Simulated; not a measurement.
# From a trial cell to the properties of CrAgO2

**The experiment.** The Crystallography Open Database holds a cell as deposited of trigonal CrAgO2 (space group R-3m), temperature not stated (1975): a, c = 2.985, 18.510 Å, 11.90 Å³/atom.

The computed numbers are results of r²SCAN, scalar-relativistic (collinear spin) in a plane-wave PAW code at 500 eV, 14×14×14 k-mesh, Gaussian smearing of 0.05 eV; PAW files: the program's generated set soft_2.

The chain of runs began from a cell as deposited in COD, expanded in volume.

Starting cell, 1 % over the database's volume:

```yaml
crystal:
  lattice:
    - [1.49746, 0.86456, 6.19050]
    - [-1.49746, 0.86456, 6.19050]
    - [0.00000, -1.72912, 6.19050]
  atoms:
    - { symbol: Cr, position: [0.50000, 0.50000, 0.50000] }
    - { symbol: Ag, position: [0.00000, 0.00000, 0.00000] }
    - { symbol: O, position: [0.11190, 0.11190, 0.11190] }
    - { symbol: O, position: [0.88810, 0.88810, 0.88810] }
```

Starting moments (μB, in the order of the atoms): 3.0, 0.0, 0.0, 0.0.

The first steps of the search for zero pressure:

```tsv
run	level	k-mesh	kind	V (Å³/atom)	P (GPa)	gap on the mesh (eV)	largest moment (μB)
1	PBE, 420 eV	8×8×8	cell and atoms relaxed	12.28	0.1	0.39	2.40
2	r²SCAN	14×14×14	shape and atoms relaxed, volume fixed	12.28	-3.8	1.26	2.46
```

(1) At which volume does r²SCAN reach zero pressure?

Answer:

(1) About 12.0 Å³/atom, about 0 % under the start.

The steps that followed:

```tsv
run	level	k-mesh	kind	V (Å³/atom)	P (GPa)	E − E(final) (meV/atom)	gap on the mesh (eV)	largest moment (μB)
3	r²SCAN	14×14×14	shape and atoms relaxed, volume fixed	11.97	0.1	0.0	1.25	2.44
```

The final structure (symmetry read at 0.01 Å). It takes space group R-3m (No. 166, trigonal). Conventional cell: a = 2.990 Å, b = 2.990 Å, c = 18.552 Å, α = 90.00°, β = 90.00°, γ = 120.00°. Around Cr (site symmetry -3m) lie 6 O at 1.99 Å. Around Ag (site symmetry -3m) lie 2 O at 2.10 Å. O (site symmetry 3m) has 3 Cr at 1.99 Å and 1 Ag at 2.10 Å as nearest neighbours. (Shells end 15 % past the nearest neighbour.)

- Among 3 magnetic starts the lowest energy, to 0.5 meV/atom, came from: ferromagnetic; small parallel starting moments. The next state (no spin polarisation) lies 587.1 meV/atom higher.
- At the final geometry the gap, band path included, is 1.24 eV and the site spin moments are Cr 2.44 μB.
- The equation of state gives B0 = 160 GPa and B0′ = 4.4.
- Against the elements' standard states, run alike and uncorrected, the formation energy is -1.67 eV/atom.
- The runs in the table took roughly 12 core-minutes.

**What lies behind the numbers.**

Within 0.6 eV of the edges the projected states are 70 % Cr 3d at the top of the valence band and 34 % Ag 5s at the bottom of the conduction band. The conduction edge mixes several shells, so no single label fits the gap.

**Comparison.** The computed cell (2.990, 18.552 Å, 11.97 Å³/atom) differs from the database's by +0.5 % in volume, about +0.2 % in length. Agreement this close is partly luck: the calculation is for a static lattice, the crystal has zero-point motion and thermal expansion, roughly 0.6 to 1.6 % in volume at 300 K (room temperature assumed) by Grüneisen's rule, γ·3k_BT/(B0·V0) with γ of 1 to 2.5.

Semilocal functionals underestimate band gaps, commonly by a third or more. The run wasn't fully tested for a lower electronic state. Site moments are of spin, integrated over atomic spheres. Only parallel moments were tried, so the real magnetic order may be another.
